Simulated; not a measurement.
Cell and atoms are relaxed with the symmetry kept. Start:

```cif
data_structure
_symmetry_space_group_name_H-M 'Fm-3m'
_symmetry_Int_Tables_number 225
_cell_length_a 8.9467
_cell_length_b 8.9467
_cell_length_c 8.9467
_cell_angle_alpha 90.000
_cell_angle_beta 90.000
_cell_angle_gamma 90.000
_cell_volume 716.13
loop_
_atom_site_label
_atom_site_type_symbol
_atom_site_symmetry_multiplicity
_atom_site_Wyckoff_symbol
_atom_site_fract_x
_atom_site_fract_y
_atom_site_fract_z
_atom_site_occupancy
K1 K 4 b 0.50000 0.00000 0.00000 1
Tl1 Tl 8 c 0.25000 0.75000 0.75000 1
Ga1 Ga 4 a 0.00000 0.00000 0.00000 1
F1 F 24 e 0.21541 0.00000 0.00000 1
```

The calculation used an electronic-structure code, DFT PBE, scalar-relativistic, plane waves, PAW.

Settings: cutoff 420 eV, Γ-centred mesh 6×6×6 on the computed 10-atom cell, Gaussian smearing of 0.02 eV; no spin polarisation.

What does it relax to?

The volume goes up by 0.13 Å³/atom to 18.03 Å³/atom, and the energy changes by under 0.1 meV/atom. Final structure:
```
K Tl Ga F
1.0
     0.00000    4.48379    4.48379
     4.48379    0.00000    4.48379
     4.48379    4.48379    0.00000
K Tl Ga F
1 2 1 6
Direct
  0.50000 0.50000 0.50000
  0.25000 0.25000 0.25000
  0.75000 0.75000 0.75000
  0.00000 0.00000 0.00000
  0.78494 0.21506 0.21506
  0.21506 0.78494 0.78494
  0.21506 0.78494 0.21506
  0.78494 0.21506 0.78494
  0.21506 0.21506 0.78494
  0.78494 0.78494 0.21506
```

Spin–orbit coupling is left out, which can shift energies with elements as heavy as these.

A run of the PBE cell relaxation behind this (10 atoms in its input) took 84 s of wall time on 2 threads of AMD EPYC (Zen 3), with a peak memory of 0.59 GiB. Command: `dft run input.yaml --threads 2 --pin off --max-ram 5120MiB --backend cpu --events-out ev --progress --plain --runs-dir out`. The host was shared, so the time is rough. The program was a development build.
